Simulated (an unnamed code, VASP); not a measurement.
**LiBr in VASP and in the unnamed code**

```xyz
4
Lattice="4.1399 0.0000 0.0000 -2.0699 3.5852 0.0000 0.0000 0.0000 6.6933" Properties=species:S:1:pos:R:3 pbc="T T T"
Li    2.0699    1.1951    5.8692
Li    0.0000    2.3902    2.5225
Br    2.0699    1.1951    3.3341
Br    0.0000    2.3902    6.6807
```

Alike in both runs: task single point; functional PBE; k mesh 6 × 6 × 4; occupations gaussian, width 0.1 eV; no spin polarisation.

|  | VASP | unnamed code |
| --- | --- | --- |
| version | VASP 6.6.1 | unnamed code |
| potentials or method | VASP PAW PBE potentials, release 64 (Li_sv, Br) | scalar-relativistic, plane waves, PAW |
| plane-wave cutoff (eV) | 520 | 420 |
| valence electrons in the cell | 20 | 20 |

|  | VASP | unnamed code | unnamed code less VASP |
| --- | --- | --- | --- |
| gap on the k mesh at the Fermi level (eV) | 5.01 | 5.01 | -0.005 |
| least direct gap on the mesh (eV) | 5.01 | 5.01 | -0.005 |

The unnamed code warned: «structure_snapped_to_symmetry».

 A hybrid or GW would open this gap; PBE tends to underestimate it. A k mesh can miss the band edges.

Run times:

|  | VASP | unnamed code |
| --- | --- | --- |
| wall time | not given | 2.5 s |
| run on | 1 core | 1 thread |
| processor | AMD EPYC 9R14 (Zen 4) | AMD EPYC 7R43 (Zen 3) |
| launch command | `mpirun -np 1 vasp_std > vasp.out` | `dft run input.yaml --threads 1 --pin off --max-ram 2048MiB --backend cpu --events-out ev --progress --plain --runs-dir out` |

Each time is that of a single run on a shared host, so it is rough. A run may also have computed things that aren't shown. The unnamed code was a development build.
